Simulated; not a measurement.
CdH2O2:

```
Cd O H
1.0
     3.51553    0.00000    0.00000
    -1.75776    3.04453    0.00000
     0.00000    0.00000    4.64298
Cd O H
1 2 2
Direct
  0.00000 0.00000 0.00000
  0.33333 0.66667 0.24063
  0.66667 0.33333 0.75937
  0.33333 0.66667 0.44904
  0.66667 0.33333 0.55096
```

The cell comes from a database or a generator and needn't be the stable form of this composition.

- Program: an electronic-structure code
- Task: relaxation of cell and atoms
- Functional: PBE
- Potentials or basis: built-in PAW
- Cutoff: 420 eV (not typed: the program's choice for these potentials)
- k mesh: 9 × 9 × 6
- Occupations: fermi-dirac, width 0.05 eV
- Spin: no spin polarisation

At the start: volume 9.94 Å³/atom.

Q: Where does the relaxation end?

A: It ends after 11 steps and the volume is 10.68 Å³/atom (+7.5 %); space group P-3m1 (No. 164, to 0.05 Å).

The path:
| step | energy change (eV) | largest force (eV/Å) | volume (Å³) |
| --- | --- | --- | --- |
| 1 | 0.0000 | 0.2457 | 49.69 |
| 2 | -0.0008 | 0.1218 | 53.96 |
| 3 | -0.0135 | 0.0733 | 52.75 |
| 4 | -0.0142 | 0.0377 | 52.63 |
| 5 | -0.0142 | 0.0008 | 52.64 |
| 6 | -0.0294 | 0.0050 | 52.64 |
| 7 | -0.0283 | 0.0093 | 53.10 |
| 8 | -0.0277 | 0.0030 | 53.31 |
| 9 | -0.0304 | 0.0017 | 53.31 |
| 10 | -0.0301 | 0.0013 | 53.41 |
| 11 | -0.0304 | 0.0011 | 53.41 |

Final structure:
```
CELL_PARAMETERS angstrom
3.57582 0.00000 0.00000
-1.78791 3.09676 0.00000
0.00000 0.00000 4.82321
ATOMIC_POSITIONS crystal
Cd 0.00000 0.00000 0.00000
O 0.33333 0.66667 0.22868
O 0.66667 0.33333 0.77132
H 0.33333 0.66667 0.43038
H 0.66667 0.33333 0.56962
```

Caveat: the plane-wave basis is chosen anew once the cell has moved, so the energies of steps on either side of that aren't comparable; the pressure holds a Pulay correction of +0.6 GPa for the finite cutoff.

The PBE cell relaxation behind this (5 atoms in its input) took 13 s on 2 threads of Intel Xeon 6975P-C (Granite Rapids), with a peak memory of 0.42 GiB. The command was `dft run input.yaml --threads 2 --pin off --max-ram 5632MiB --backend cpu --events-out ev --progress --plain --runs-dir out`. The host was shared with other jobs. The program was a development build.
